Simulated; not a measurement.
Two inputs for Na₂PH₃O₅

Cell: a Materials Project structure (computed, not necessarily an observed phase), taken as it stands.

Space group P-1 (No. 2); a = 5.6849, b = 5.7677, c = 8.0524 Å, α = 104.27°, β = 108.56°, γ = 101.69°.

| site | Wyckoff | site symmetry | x | y | z |
| --- | --- | --- | --- | --- | --- |
| Na1 | 2i | 1 | 0.4836 | 0.3341 | 0.7856 |
| Na3 | 2i | 1 | 0.2637 | 0.7226 | 0.5635 |
| H5 | 2i | 1 | 0.2502 | 0.1394 | 0.0602 |
| H7 | 2i | 1 | 0.1981 | 0.7139 | 0.8826 |
| H9 | 2i | 1 | 0.0579 | 0.4259 | 0.8447 |
| P | 2i | 1 | 0.1286 | 0.0868 | 0.2934 |
| O13 | 2i | 1 | 0.1928 | 0.2873 | 0.4792 |
| O15 | 2i | 1 | 0.8351 | 0.0120 | 0.1663 |
| O17 | 2i | 1 | 0.2200 | 0.8577 | 0.3101 |
| O19 | 2i | 1 | 0.2979 | 0.2307 | 0.1968 |
| O21 | 2i | 1 | 0.2301 | 0.5578 | 0.9027 |

One atom of each set is listed.

Reference run. Method: Kohn–Sham DFT, PBE, plane waves and PAW, scalar-relativistic, 420 eV cutoff, Γ-centred 5×4×3 k-points, Fermi–Dirac smearing 0.02 eV.

**Question.** The input is changed as follows: `scf.convergence.dr2_threshold`: not typed → 1e-08; `hamiltonian.xc`: pbe → revpbe. What happens to V_zz (10²¹ V/m²) and η?

**Answer.** 

```json
{"site": "Na1", "V_zz reference": "1.10", "η reference": "0.39", "V_zz changed": "1.10", "η changed": "0.40"}
{"site": "Na3", "V_zz reference": "-0.78", "η reference": "0.34", "V_zz changed": "-0.79", "η changed": "0.34"}
{"site": "H5", "V_zz reference": "2.51", "η reference": "0.12", "V_zz changed": "2.49", "η changed": "0.12"}
{"site": "H7", "V_zz reference": "3.07", "η reference": "0.12", "V_zz changed": "3.05", "η changed": "0.13"}
{"site": "H9", "V_zz reference": "3.20", "η reference": "0.13", "V_zz changed": "3.19", "η changed": "0.14"}
{"site": "P", "V_zz reference": "4.66", "η reference": "0.32", "V_zz changed": "4.68", "η changed": "0.32"}
{"site": "O13", "V_zz reference": "8.25", "η reference": "0.06", "V_zz changed": "8.34", "η changed": "0.06"}
{"site": "O15", "V_zz reference": "8.15", "η reference": "0.18", "V_zz changed": "8.21", "η changed": "0.18"}
{"site": "O17", "V_zz reference": "8.48", "η reference": "0.11", "V_zz changed": "8.54", "η changed": "0.11"}
{"site": "O19", "V_zz reference": "11.43", "η reference": "0.88", "V_zz changed": "11.61", "η changed": "0.88"}
{"site": "O21", "V_zz reference": "-13.03", "η reference": "0.85", "V_zz changed": "-13.35", "η changed": "0.85"}
```

The largest change of V_zz is on O21, from -13.03 to -13.35. In per cent, |V_zz| changes by 0 to +1 on Na, -1 to 0 on H, +1 on P, +1 to +2 on O (all sites that start above 0.5). SCF iterations: 7 and 9. New warnings: stress scf threshold loose.

On the reference run: The lattice is static: at room temperature water may turn and average the couplings of its hydrogen.

Of two timed runs behind this (inputs of 22 atoms), the shorter needed 38 s of wall time and the longer 41 s, on one thread of Arm Neoverse V2. Launch command: `dft run input.yaml --threads 1 --pin off --max-ram 2560MiB --backend cpu --events-out ev --progress --plain --runs-dir out`. The hosts were shared, and the program was a development build.
